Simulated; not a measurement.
# Several inputs for Sr3MgPtO6

Cell: a measured structure from the Crystallography Open Database (COD), ions relaxed with PBE at fixed cell.

Space group R-3c:H (No. 167); a = 9.6432, c = 11.1112 Å, γ = 120.00°.

```
site  Wyckoff  site symmetry       x       y       z
  Sr      18e             .2  0.0323  0.3333  0.5833
  Mg       6a             32  0.0000  0.0000  0.2500
  Pt       6b            -3.  0.0000  0.0000  0.0000
   O      36f              1  0.8405  0.3553  0.4493
```

One atom of each set is listed; the run and its k-mesh use a cell of 22 atoms with edges of 6.69, 6.69, 6.69 Å.

Reference run. Computed with an electronic-structure code: DFT, PBE, plane waves and PAW, scalar-relativistic, 420 eV cutoff, Γ-centred 3×3×3 k-points, Fermi–Dirac smearing 0.02 eV.

It gives V_zz (10²¹ V/m²) O 11.11 (η 0.14), Sr 3.71 (η 0.25), Pt 1.69 (η 0.00), among others. Each of these runs changes the input as listed (caps on SCF iterations aside):

A. hamiltonian.hubbard: not typed → {sites: [{species: Pt, l: d, u_eff: 3.0}], double_counting: fll}; hamiltonian.pseudopotentials: {kind: paw} → {kind: nc}
B. hamiltonian.hubbard: not typed → {sites: [{species: Pt, l: d, u_eff: 8.0}], double_counting: fll}; scf.lower_state_search: not typed → off
C. scf.occupations.width: 0.02 → 0.001
D. hamiltonian.pseudopotentials: pseudopotentials → pseudopotentialss
E. scf.lower_state_search: not typed → light

Q: How does each run end, and how far do the gradients move?

A: 

```tsv
run	O V_zz (η)	Sr V_zz (η)	Pt V_zz (η)	largest change of a gradient tensor, all atoms	note
A	–	–	–	–	refused: output.efg without hamiltonian.pseudopotentials.kind: paw|paw_fr|all_electron or hamiltonian.pseudopotentials.kind: all_electron — the all-electron EFG reconstruction …
B	11.26 (0.14)	3.83 (0.28)	1.30 (0.00)	0.39	converged
C	11.11 (0.14)	3.71 (0.25)	1.69 (0.00)	0.00	converged
D	–	–	–	–	refused: unknown field `pseudopotentialss`
E	11.11 (0.14)	3.71 (0.25)	1.69 (0.00)	0.00	converged
```

Run B moves them most, on Pt (V_zz from 1.69 to 1.30). Run D holds a misspelt key.

In run B the shift comes from hamiltonian.hubbard: the other keys steer the path to self-consistency or leave the density as it is.

On the reference run: Spin–orbit coupling is left out, which by the program's warning shifts gradients at and beside heavy atoms such as Pt by some per cent, and by up to a factor of two.
